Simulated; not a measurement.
Space group R-3m:H (No. 166). a = 3.694 Å, b = 3.694 Å, c = 18.262 Å, α = 90.00°, β = 90.00°, γ = 120.00°
| atom | site | symmetry | x | y | z |
| --- | --- | --- | --- | --- | --- |
| Li | 3a | -3m | 0.0000 | 0.0000 | 0.0000 |
| Sc | 3b | -3m | 0.6667 | 0.3333 | 0.8333 |
| S | 6c | 3m | 0.0000 | 0.0000 | 0.7532 |

Equation of state of this LiScS₂ structure (not necessarily the ground state), with shape and atoms relaxed at each volume where symmetry leaves them free. All numbers below come from DFT PBE, scalar-relativistic, plane waves, PAW.

Settings: cutoff 420 eV, Γ-centred mesh 9×9×9 on the computed 4-atom cell, Gaussian smearing of 0.02 eV; no spin polarisation.

```tsv
V (Å³/atom)	E − E(largest V) (meV/atom)	P (GPa)	gap on mesh (eV)
15.829	29.78	9.23	1.13
16.369	3.74	6.31	1.27
16.908	-13.27	3.84	1.39
17.448	-22.62	1.76	1.47
17.987	-25.51	0.00	1.53
18.527	-22.92	-1.50	1.58
19.067	-15.68	-2.77	1.64
19.786	0.00	-4.17	1.70
```

Q: Fit a third-order Birch–Murnaghan equation to E(V).

A: V0 = 17.99 Å³/atom, B0 = 54 GPa, B0' = 4.5.

Wall times with 4 atoms in the input, where recorded: PBE fixed-volume relaxation (7 runs), 14 to 18 s each; PBE cell relaxation, 21 s. They ran on one thread of Intel Xeon 6975P-C (Granite Rapids). This isn't a like-for-like benchmark. The hosts were shared with other jobs. The program was a development build.
